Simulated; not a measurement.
# Cd2SeS under changes of volume

One of the cells (28.023 Å³/atom); the others are scaled copies at fixed shape and fractional positions:

```xyz
4
Lattice="4.2977 0.0000 0.0000 -2.1488 3.7219 0.0000 0.0000 0.0000 7.0079" Properties=species:S:1:pos:R:3 pbc="T T T"
Cd    0.0000    2.4813    0.0676
Cd    0.0000    0.0000    3.4354
Se    0.0000    2.4813    4.3851
S     0.0000    0.0000    0.8576
```

The cell comes from a database or a generator and needn't be the stable form of this composition.

```yaml
Program: an electronic-structure code
Functional: r2SCAN
Potentials_or_basis: all-electron LAPW, scalar-relativistic
Cutoff: 246 eV (chosen from the basis error)
Basis_error_allowed: 0.002 eV/atom
k_mesh: 7 × 7 × 4
Occupations: fermi-dirac, width 0.05 eV
Spin: no spin polarisation
```

| volume (Å³/atom) | energy over the lowest point (meV/atom) | pressure (GPa) | gap on the mesh (eV) | largest force (eV/Å) |
| --- | --- | --- | --- | --- |
| 26.342 | 3.56 | 1.7 | 1.30 | 0.062 |
| 26.902 | 0.00 | 0.4 | 1.25 | 0.043 |
| 27.463 | 0.63 | -0.7 | 1.20 | 0.034 |
| 28.023 | 4.98 | -1.7 | 1.15 | 0.025 |
| 28.584 | 12.69 | -2.6 | 1.11 | 0.020 |
| 29.144 | ? | ? | ? | ? |
| 29.705 | 36.72 | -4.2 | 1.01 | 0.033 |

Q: What does the run at 29.144 Å³/atom give?

A: Energy over the lowest point 23.37 meV/atom; pressure -3.4 GPa; gap on the mesh 1.06 eV; largest force 0.021 eV/Å.

Worked out: A Birch-Murnaghan fit of order 3 (a polynomial in V^(-2/3)) to the other rows has its minimum at 27.09 Å³/atom with B0 = V·E''(V) = 56 GPa and B' = 4.5 at fixed shape and positions, which overstates the stiffness. It gives 23.36 meV/atom at 29.144 Å³/atom, against the run's 23.37, and -dE/dV = -3.4 GPa, against -3.4. A straight line through the other rows of the gap, of slope -2.4 eV per unit of ln V (its deformation potential), gives 1.06 eV, against the run's 1.06.

Energies are extrapolated to zero smearing.

Spin-orbit coupling on Cd, Se is left out.

Run times: 7 timed runs behind this (r2SCAN single point; inputs of 4 atoms) needed 43 to 47 s of wall time each (median 45 s), on 2 threads of Arm Neoverse V1. Launch command: `dft run input.yaml --threads 2 --pin off --max-ram 8192MiB --backend cpu --events-out ev --progress --plain --runs-dir out`. The hosts were shared, so the times are rough. The program was a development build.
